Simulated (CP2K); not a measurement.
A run of CP2K 2026.2 is set up as follows.

The input p2w_bands.inp:

```
&GLOBAL
  PROJECT p2w_bands
  RUN_TYPE ENERGY_FORCE
  PRINT_LEVEL LOW
&END GLOBAL
&FORCE_EVAL
  METHOD QS
  STRESS_TENSOR ANALYTICAL
  &DFT
    BASIS_SET_FILE_NAME BASIS_MOLOPT_UZH
    POTENTIAL_FILE_NAME POTENTIAL_UZH
    &MGRID
      CUTOFF 450
      REL_CUTOFF 60
      NGRIDS 5
    &END MGRID
    &QS
      METHOD GPW
      EPS_DEFAULT 1.0E-9
    &END QS
    &KPOINTS
      SCHEME MONKHORST-PACK 9 9 6
      GAMMA_CENTERED T
      SYMMETRY T
      SYMMETRY_BACKEND SPGLIB
    &END KPOINTS
    &SCF
      SCF_GUESS ATOMIC
      EPS_SCF 1.0E-6
      MAX_SCF 100
      ADDED_MOS 24
      CHOLESKY OFF
      EPS_EIGVAL 1.0E-7
      &DIAGONALIZATION ON
        ALGORITHM STANDARD
      &END DIAGONALIZATION
      &MIXING ON
        METHOD BROYDEN_MIXING
        ALPHA 0.4
        BETA 1.5
        NBUFFER 8
      &END MIXING
      &SMEAR ON
        METHOD FERMI_DIRAC
        ELECTRONIC_TEMPERATURE [K] 116.045
      &END SMEAR
    &END SCF
    &XC
      &XC_FUNCTIONAL
        &GGA_X_PBE_SOL
        &END GGA_X_PBE_SOL
        &GGA_C_PBE_SOL
        &END GGA_C_PBE_SOL
      &END XC_FUNCTIONAL
    &END XC
    &PRINT
      &KPOINTS ON
      &END KPOINTS
      &MULLIKEN ON
      &END MULLIKEN
      &MO ON
        ENERGIES T
        OCCUPATION_NUMBERS T
        &EACH
          QS_SCF 0
        &END EACH
        ADD_LAST NUMERIC
      &END MO
      &BAND_STRUCTURE
        FILE_NAME bands.bs
        ADDED_MOS 4
        &KPOINT_SET
          UNITS B_VECTOR
          NPOINTS 8
          SPECIAL_POINT GAMMA 0.00000000 0.00000000 0.00000000
          SPECIAL_POINT X 0.27010663 0.27010663 0.00000000
          SPECIAL_POINT S 0.00000000 0.50000000 0.00000000
          SPECIAL_POINT R 0.00000000 0.50000000 0.50000000
          SPECIAL_POINT A 0.27010663 0.27010663 0.50000000
          SPECIAL_POINT Z 0.00000000 0.00000000 0.50000000
          SPECIAL_POINT GAMMA 0.00000000 0.00000000 0.00000000
          SPECIAL_POINT Y -0.50000000 0.50000000 0.00000000
          SPECIAL_POINT X1 -0.27010663 0.72989337 0.00000000
          SPECIAL_POINT A1 -0.27010663 0.72989337 0.50000000
          SPECIAL_POINT T -0.50000000 0.50000000 0.50000000
          SPECIAL_POINT Y -0.50000000 0.50000000 0.00000000
        &END KPOINT_SET
        &KPOINT_SET
          UNITS B_VECTOR
          NPOINTS 8
          SPECIAL_POINT Z 0.00000000 0.00000000 0.50000000
          SPECIAL_POINT T -0.50000000 0.50000000 0.50000000
        &END KPOINT_SET
      &END BAND_STRUCTURE
    &END PRINT
  &END DFT
  &SUBSYS
    &CELL
      A 5.7999991384 0.0000000000 0.0000000000
      B -4.9364996989 3.0448252377 0.0000000000
      C 0.0000000000 0.0000000000 4.9732000000
      PERIODIC XYZ
    &END CELL
    &COORD
      SCALED
      W   0.0931400000 0.9068600000 0.5000000000
      W   0.9068600000 0.0931400000 0.0000000000
      P   0.2980000000 0.7020000000 0.3003000000
      P   0.7020000000 0.2980000000 0.8003000000
      P   0.4299000000 0.5701000000 0.6167000000
      P   0.5701000000 0.4299000000 0.1167000000
    &END COORD
    &KIND W
      BASIS_SET TZVP-MOLOPT-PBE-GTH-q14
      POTENTIAL GTH-PBE-q14
    &END KIND
    &KIND P
      BASIS_SET TZVP-MOLOPT-PBE-GTH-q5
      POTENTIAL GTH-PBE-q5
    &END KIND
    &PRINT
      &ATOMIC_COORDINATES ON
      &END ATOMIC_COORDINATES
      &CELL ON
      &END CELL
      &SYMMETRY ON
      &END SYMMETRY
    &END PRINT
  &END SUBSYS
  &PRINT
    &FORCES ON
    &END FORCES
    &STRESS_TENSOR ON
    &END STRESS_TENSOR
  &END PRINT
&END FORCE_EVAL
```

Potentials or basis: POTENTIAL_UZH W GTH-PBE-q14, P GTH-PBE-q5; TZVP-MOLOPT-PBE-GTH basis.

Launch:

```bash
$ OMP_NUM_THREADS=1 mpirun -n 3 cp2k.psmp -i p2w_bands.inp -o p2w_bands.out
```

(1) Predict the band gap on the k mesh.

(2) Predict the pressure.

(3) What does it give for the Mulliken charges?

## Answers

(1) none (metal or under the smearing width).

(2) -1.0 GPa.

(3) W -0.08; P +0.09, -0.01 e.

Caveat: the potentials were made for another functional, which shifts forces and pressure; spin-orbit coupling is left out, which moves the levels of the heavy elements; the basis of atomic orbitals isn't converged, which shifts pressures, moduli and gaps.

Cost: the PBEsol band structure behind this (6 atoms in its input) needed 56 s (wall time) on 3 MPI ranks of Arm Neoverse V2. The host was shared with other jobs, which can slow a run.
